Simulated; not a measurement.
A 10-atom cell of Ba2MgWO6 started from a crystallographic database at its r2SCAN geometry, run in a plane-wave code at 3 levels of theory. (Simulation; no magnetic order is allowed.)

The PBE+SOC input:
```yaml
crystal:
  lattice:
    - [0.0, 4.0564560544, 4.0564560544]
    - [4.0564560544, 0.0, 4.0564560544]
    - [4.0564560544, 4.0564560544, 0.0]
  atoms:
    - { symbol: Ba, position: [0.25, 0.25, 0.25] }
    - { symbol: Ba, position: [0.75, 0.75, 0.75] }
    - { symbol: Mg, position: [0.0, 0.0, 0.0] }
    - { symbol: W, position: [0.5, 0.5, 0.5] }
    - { symbol: O, position: [0.7380232543, 0.2619767457, 0.2619767457] }
    - { symbol: O, position: [0.2619767457, 0.7380232543, 0.2619767457] }
    - { symbol: O, position: [0.2619767457, 0.7380232543, 0.7380232543] }
    - { symbol: O, position: [0.7380232543, 0.2619767457, 0.7380232543] }
    - { symbol: O, position: [0.2619767457, 0.2619767457, 0.7380232543] }
    - { symbol: O, position: [0.7380232543, 0.7380232543, 0.2619767457] }
kpoints:
  mp_grid: { grid: [6, 6, 6] }
  band_path:
    path:
      - [0.0, 0.0, 0.0]
      - [0.5, 0.0, 0.5]
      - [0.625, 0.25, 0.625]
      - [0.375, 0.375, 0.75]
      - [0.5, 0.5, 0.5]
      - [0.5, 0.25, 0.75]
      - [0.0, 0.5, 0.5]
    npoints: 1
hamiltonian:
  xc: pbe
scf:
  occupations: { method: fixed }
  n_extra_bands: 12
magnetization:
  noncollinear: true
  spin_orbit: true
output:
  forces: true
  stress: true
  eigenvalues: true
```

Main results, then, where recorded, the levels near the gap in eV from the Fermi energy (columns number the bands from 0), one row a point of the path (Γ, X, U, K, L, W, X):
```
Crystal: 10 atoms, lattice volume = 133.497 Å³
Symmetry: 48 space group operations + 48 with time reversal
Magnetic group: BNS 225.117 (UNI 1619)
```
```
Basis set: ecut = 420 eV, 2637 PW (Γ)
k-points: 16 of 216
SCF converged after 10 iterations
Free energy (F): -27659.083883 eV
Fermi energy:    9.869593 eV
--- Forces (eV/Å), atoms counted from 1 ---
  atom   1  Ba      0.00000      0.00000      0.00000
  atom   2  Ba      0.00000      0.00000      0.00000
  atom   3  Mg      0.00000      0.00000      0.00000
  atom   4  W       0.00000      0.00000      0.00000
  atom   5  O     -0.27960      0.00000      0.00000
  atom   6  O       0.00000    -0.27960      0.00000
  atom   7  O       0.27960      0.00000      0.00000
  atom   8  O       0.00000      0.27960      0.00000
  atom   9  O       0.00000      0.00000    -0.27960
  atom  10  O       0.00000      0.00000      0.27960
--- Stress (GPa, compression-positive) ---
        3.608177       0.000000       0.000000
        0.000000       3.608177       0.000000
        0.000000       0.000000       3.608177
  P = ⅓ Tr σ = 3.6082 GPa (36.082 kbar)
```
```tsv
band_72	band_73	band_74	band_75	band_76	band_77	band_78	band_79	band_80	band_81	band_82	band_83	band_84	band_85
-0.248	-0.248	-0.018	-0.018	0.000	0.000	0.000	0.000	3.183	3.183	3.183	3.183	3.509	3.509
-0.891	-0.891	-0.825	-0.825	-0.724	-0.724	-0.054	-0.054	2.963	2.963	3.961	3.961	4.317	4.317
-0.846	-0.846	-0.789	-0.789	-0.722	-0.722	-0.208	-0.208	3.218	3.218	3.804	3.804	4.160	4.160
-0.846	-0.846	-0.789	-0.789	-0.722	-0.722	-0.208	-0.208	3.218	3.218	3.804	3.804	4.160	4.160
-0.580	-0.580	-0.555	-0.555	-0.473	-0.473	-0.403	-0.403	3.406	3.406	3.502	3.502	3.851	3.851
-1.123	-1.123	-0.898	-0.898	-0.398	-0.398	-0.389	-0.389	3.406	3.406	3.602	3.602	4.209	4.209
-0.891	-0.891	-0.825	-0.825	-0.724	-0.724	-0.054	-0.054	2.963	2.963	3.961	3.961	4.317	4.317
```

With PBE+SOC the valence top lies at Γ and the conduction bottom at X, 2.96 eV higher; the smallest vertical gap, at X, is 3.02 eV.

Problem. In the first input these blocks are replaced (the band path and keys that only write files left aside):
```yaml
hamiltonian:
  xc: r2scan
scf:
  occupations: { method: fixed }
  n_extra_bands: 6
```
(magnetization left out)
What comes out?

Solution.
```
Basis set: ecut = 500 eV, 3383 PW (Γ)
k-points: 16 of 216
SCF converged after 7 iterations
Free energy (F): -27678.615608 eV
Fermi energy:    9.517066 eV
--- Forces (eV/Å), atoms counted from 1 ---
  atom   1  Ba      0.00000      0.00000      0.00000
  atom   2  Ba      0.00000      0.00000      0.00000
  atom   3  Mg      0.00000      0.00000      0.00000
  atom   4  W       0.00000      0.00000      0.00000
  atom   5  O     -0.00350      0.00000      0.00000
  atom   6  O       0.00000    -0.00350      0.00000
  atom   7  O       0.00350      0.00000      0.00000
  atom   8  O       0.00000      0.00350      0.00000
  atom   9  O       0.00000      0.00000    -0.00350
  atom  10  O       0.00000      0.00000      0.00350
--- Stress (GPa, compression-positive) ---
       -0.001530       0.000000       0.000000
        0.000000      -0.001530       0.000000
        0.000000       0.000000      -0.001530
  P = ⅓ Tr σ = -0.0015 GPa (-0.015 kbar)
```
```tsv
band_36	band_37	band_38	band_39	band_40	band_41	band_42
-0.304	0.000	0.000	0.000	3.622	3.622	3.622
-0.966	-0.803	-0.803	-0.049	3.329	4.436	4.436
-0.839	-0.789	-0.758	-0.205	3.593	4.250	4.298
-0.839	-0.789	-0.758	-0.205	3.593	4.250	4.298
-0.569	-0.539	-0.539	-0.407	3.868	3.935	3.935
-1.129	-0.918	-0.393	-0.393	3.870	3.870	4.434
-0.966	-0.803	-0.803	-0.049	3.329	4.436	4.436
```
The r2SCAN gap is indirect, 3.33 eV (Γ to X), below the direct gap of 3.38 eV at X. The mean stress is close to zero (0.00 GPa).

Problem. Another run on the same cell gave
```
Basis set: ecut = 420 eV, 2637 PW (Γ)
k-points: 8 of 64
hybrid outer 1: dexx = +4.754e-2 eV, tail = 1.11e-4 eV
hybrid outer 2: dexx = +1.543e-6 eV, tail = 3.50e-8 eV, Δε = 3.88e-3 eV, ΔF = 1.47e-2 eV/Å
hybrid outer 3: dexx = +6.731e-10 eV, tail = 6.70e-10 eV, Δε = 3.94e-5 eV, ΔF = 1.86e-4 eV/Å
hybrid SCF converged: 3 outer / 14 inner (+3 warm-up)
Free energy (F): -27630.625739 eV
Fermi energy:    8.379339 eV
--- Forces (eV/Å), atoms counted from 1 ---
  atom   1  Ba      0.00000      0.00000      0.00000
  atom   2  Ba      0.00000      0.00000      0.00000
  atom   3  Mg      0.00000      0.00000      0.00000
  atom   4  W       0.00000      0.00000      0.00000
  atom   5  O       0.33166      0.00000      0.00000
  atom   6  O       0.00000      0.33166      0.00000
  atom   7  O     -0.33166      0.00000      0.00000
  atom   8  O       0.00000    -0.33166      0.00000
  atom   9  O       0.00000      0.00000      0.33166
  atom  10  O       0.00000      0.00000    -0.33166
--- Stress (GPa, compression-positive) ---
       -1.614252       0.000000       0.000000
        0.000000      -1.614252       0.000000
        0.000000       0.000000      -1.614252
  P = ⅓ Tr σ = -1.6143 GPa (-16.143 kbar)
```
```tsv
band_36	band_37	band_38	band_39	band_40	band_41	band_42
-0.296	0.000	0.000	0.000	5.398	5.398	5.398
-0.998	-0.833	-0.833	-0.055	5.102	6.343	6.343
-0.893	-0.848	-0.786	-0.219	5.388	6.126	6.182
-0.893	-0.848	-0.786	-0.219	5.388	6.126	6.182
-0.606	-0.548	-0.548	-0.434	5.690	5.764	5.764
-1.208	-0.952	-0.422	-0.422	5.695	5.695	6.341
-0.998	-0.833	-0.833	-0.055	5.102	6.343	6.343
```
Which level of theory gave it?

Solution. It is PBE0, judged by the exchange loop and the size of the gap (a near hybrid could fit too), on 4×4×4; the blocks that differ from the first input, but for the band path:
```yaml
kpoints:
  mp_grid: { grid: [4, 4, 4] }
hamiltonian:
  xc: pbe0
scf:
  occupations: { method: fixed }
  n_extra_bands: 6
```
(magnetization left out)
PBE0 gives an indirect gap of 5.10 eV, from Γ to X; the least direct gap is 5.16 eV at X. With the atoms held, the mean pressure is -1.6 GPa (compression positive). (The program warns that its thresholds are loose for a hybrid's stress.)

Small level splittings and stresses of the hybrids carry the error of their coarser meshes.

Totals of different functionals, or with and without spin-orbit coupling, can't be compared.

Only the levels marked +SOC include spin-orbit coupling.

Time and hardware: 6 timed runs behind this (inputs of 10 atoms) took 5.9 to 79 s of wall time each (median 15 s), on 2 threads of AMD EPYC 7R13 (Zen 3), plus one NVIDIA H100 GPU for 2 of the runs. Of these: PBE band structure, 5.9 s on 2 threads; r2SCAN single point, 6.6 s on 2 threads; PBE relaxation, 16 s on 2 threads; r2SCAN relaxation, 20 s on 2 threads; PBE0 single point, 79 s on one NVIDIA H100 GPU, with 2 threads. This isn't a like-for-like benchmark. The hosts were shared with other jobs. The program was a development build.
